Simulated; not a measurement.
**SiO₂: which input changes reach the field gradients?**

Cell: a computed structure from the Materials Project (it need not be an observed phase), taken as it stands.

Space group P2_1 (No. 4); a = 5.1868, b = 8.4647, c = 5.2265 Å, β = 119.22°.

| site | Wyckoff | site symmetry | x | y | z |
| --- | --- | --- | --- | --- | --- |
| Si1 | 2a | 1 | 0.6224 | 0.9388 | 0.3524 |
| Si3 | 2a | 1 | 0.2891 | 0.0636 | 0.6857 |
| O5 | 2a | 1 | 0.9386 | 0.0266 | 0.5291 |
| O7 | 2a | 1 | 0.4408 | 0.0122 | 0.0264 |
| O8 | 2a | 1 | 0.5637 | 0.4651 | 0.4762 |
| O9 | 2a | 1 | 0.3335 | 0.2511 | 0.6660 |

One atom of each set is listed.

Reference run. All values are calculated (DFT, PBE, plane waves and PAW, scalar-relativistic, 420 eV cutoff, Γ-centred 4×3×4 k-points, Fermi–Dirac smearing 0.02 eV), not measured.

It gives V_zz (10²¹ V/m²) O9 10.68 (η 0.00), Si1 0.23 (η 0.16), among others. Each of these runs changes the input as listed (caps on SCF iterations aside):

A. kpoints.mp_grid.grid: [4, 3, 4] → [5, 4, 5]; kpoints.mp_grid.shift: not typed → [0.5, 0.5, 0.5]
B. hamiltonian.dispersion: not typed → d3bjatm; hamiltonian.xc: pbe → rpbe; accuracy: not typed → high

Task: How does each run end, and how far do the gradients move?

Result: 

```json
{"run": "A", "O9 V_zz (η)": "10.68 (0.00)", "Si1 V_zz (η)": "0.23 (0.16)", "largest change of a gradient tensor, all atoms": "0.00", "note": "converged"}
{"run": "B", "O9 V_zz (η)": "10.74 (0.00)", "Si1 V_zz (η)": "0.24 (0.17)", "largest change of a gradient tensor, all atoms": "0.07", "note": "converged; another functional"}
```

Run B moves them most, on O9 (V_zz from 10.68 to 10.74).

Run B changes hamiltonian.xc, accuracy together, so the table can't tell their shares apart.

Run times: 3 timed runs behind this (inputs of 12 atoms) took 2.8 to 3.3 s of wall time each, on 4 threads of AMD EPYC 9R45 (Zen 5). Launch command: `dft run input.yaml --threads 4 --pin off --max-ram 8192MiB --backend cpu --events-out ev --progress --plain --runs-dir out`. The hosts were shared, so the times are rough. The program was a development build.
